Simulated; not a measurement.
## YTe under changes of volume

One of the cells (28.094 Å³/atom); the others are scaled copies at fixed shape and fractional positions:

```
CELL_PARAMETERS angstrom
0.00000 3.04000 3.04000
3.04000 0.00000 3.04000
3.04000 3.04000 0.00000
ATOMIC_POSITIONS crystal
Te 0.00000 0.00000 0.00000
Y 0.50000 0.50000 0.50000
```

- Program: an electronic-structure code
- Functional: PBE
- Potentials or basis: built-in PAW
- Cutoff: 420 eV (not typed: the program's choice for these potentials)
- k mesh: 8 × 8 × 8
- Occupations: fermi-dirac, width 0.05 eV
- Spin: no spin polarisation

| volume (Å³/atom) | energy over the lowest point (meV/atom) | pressure (GPa) |
| --- | --- | --- |
| 26.409 | 69.15 | 8.3 |
| 26.971 | 43.65 | 6.3 |
| 27.533 | 24.58 | 4.6 |
| 28.094 | 11.32 | 3.0 |
| 28.656 | ? | ? |
| 29.218 | 0.00 | 0.3 |
| 29.780 | 0.97 | -0.8 |

**Question.** What does the run at 28.656 Å³/atom give?

**Answer.** Energy over the lowest point 3.30 meV/atom; pressure 1.6 GPa.

Worked out: A Birch-Murnaghan fit of order 3 (a polynomial in V^(-2/3)) to the other rows has its minimum at 29.36 Å³/atom with B0 = V·E''(V) = 62 GPa and B' = 4.3. It gives 3.29 meV/atom at 28.656 Å³/atom, against the run's 3.30, and -dE/dV = 1.6 GPa, against 1.6.

Energies are extrapolated to zero smearing.

Cost: 7 timed runs behind this (PBE single point; inputs of 2 atoms) needed 0.96 to 1.2 s of wall time each (median 1 s), on 2 threads of Arm Neoverse V2. Launch command: `dft run input.yaml --threads 2 --pin off --max-ram 5120MiB --backend cpu --events-out ev --progress --plain --runs-dir out`. The hosts were shared, so the times are rough. The program was a development build.
